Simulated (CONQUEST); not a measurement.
A run of CONQUEST 1.3:

File Conquest_input:

```
IO.Title LaAg
IO.Coordinates coords.dat
IO.FractionalAtomicCoords F
IO.Iprint 2
IO.Iprint_init 1
General.NumberOfSpecies 2
General.PseudopotentialType hamann
General.DistanceUnits A
General.FunctionalType 3
General.DifferentFunctional T
AtomMove.TypeOfRun static
AtomMove.FullStress T
Grid.GridCutoff 120
DM.SolutionMethod diagon
Diag.MPMesh T
Diag.GammaCentred T
Diag.MPMeshX 5
Diag.MPMeshY 5
Diag.MPMeshZ 5
Diag.kT 0.00367493
minE.SCTolerance 1e-6
SC.MaxIters 100
IO.AtomChargeOutput T
IO.DumpChargeDensity T
IO.DumpTotPot T
%block ChemicalSpeciesLabel
1 138.910 La
2 107.870 Ag
%endblock
```

coords.dat

```
    3.7600000000     0.0000000000     0.0000000000
    0.0000000000     3.7600000000     0.0000000000
    0.0000000000     0.0000000000     3.7600000000
2
  1.8800000000   1.8800000000   1.8800000000 1 T T T
  0.0000000000   0.0000000000   0.0000000000 2 T T T
```

Potentials or basis: PseudoDojo NC PBEsol, SZ, grid cutoff 120 Ha.

Run with:

```sh
$ Conquest
```

Hardware: 1 thread of Intel(R) Xeon(R) Platinum 8259CL CPU @ 2.50GHz (Skylake/Cascade Lake), with other jobs on the host.

Estimate the wall time of this run.

Run time: 15 s on 1 thread of Intel(R) Xeon(R) Platinum 8259CL CPU @ 2.50GHz (Skylake/Cascade Lake), with other jobs on the host, peak memory 0.23 GiB. Counts: scf iterations 7, k points 63, basis 20.
